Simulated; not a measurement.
## NaHg2: course of a relaxation

Computed with DFT PBEsol, scalar-relativistic, plane waves, PAW. Settings: 420 eV cutoff, 12×12×14 k-mesh, Gaussian smearing of 0.10 eV, no spin polarisation.

What was changed: relaxed at 3 GPa.

Spin–orbit coupling is left out, which can shift energies with elements as heavy as these.

Command:

```bash
dft run input.yaml --threads 1 --pin off --max-ram 2560MiB --backend cpu --events-out ev --progress --plain --runs-dir out
```

Input:

```yaml
crystal:
  lattice:
    - [5.0048395205, 0.0, 0.0]
    - [-2.5024197602, 4.3343181666, 0.0]
    - [0.0, 0.0, 3.1271220814]
  atoms:
    - { symbol: Na, position: [0.0, 0.0, 0.0] }
    - { symbol: Hg, position: [0.3333333333, 0.6666666667, 0.5] }
    - { symbol: Hg, position: [0.6666666667, 0.3333333333, 0.5] }
basis:
  ecutwfc: 420
kpoints:
  mp_grid: { grid: [12, 12, 14] }
hamiltonian:
  xc: pbesol
scf:
  occupations: { method: gaussian, width: 0.1 }
output:
  forces: true
  stress: true
  eigenvalues: true
relax:
  adjacent_minimum: "off"
  f_tol: 0.008
  max_steps: 50
  cell: { stress_tol: 0.08, p_target: 3.0 }
```

F is the free energy. Steps run on the plane waves of an earlier cell, but the last one, and at times one on the way, on a freshly chosen basis, so a repeated geometry can differ a little in energy. The relaxation lowers the enthalpy F + PV at the target pressure, so F itself can rise.

Steps:

```tsv
step	F − F(1) (eV)	largest force component (eV/Å)	V (Å³/atom)	P (GPa)
1	0.0000	0.000	22.612	1.09
2	0.0365	0.000	21.622	3.11
3	0.0349	0.000	21.643	3.01
4	0.0355	0.000	21.643	3.02
```

Relaxed structure:

```
CELL_PARAMETERS angstrom
4.95360 0.00000 0.00000
-2.47680 4.28995 0.00000
0.00000 0.00000 3.05539
ATOMIC_POSITIONS crystal
Na 0.00000 0.00000 0.00000
Hg 0.33333 0.66667 0.50000
Hg 0.66667 0.33333 0.50000
```

The structure is hexagonal, space group P6/mmm (No. 191). The conventional cell has a = 4.954 Å, b = 4.954 Å, c = 3.055 Å, α = 90.00°, β = 90.00°, γ = 120.00°. Na (site symmetry 6/mmm) is surrounded by 2 Na at 3.06 Å and 12 Hg at 3.24 Å. Hg (site symmetry -6m2) is surrounded by 5 Hg at 2.86 to 3.06 Å and 6 Na at 3.24 Å.

The run converged. Time: 49 s on 1 thread of Arm Neoverse V2 (shared host), peak memory 0.5 GiB.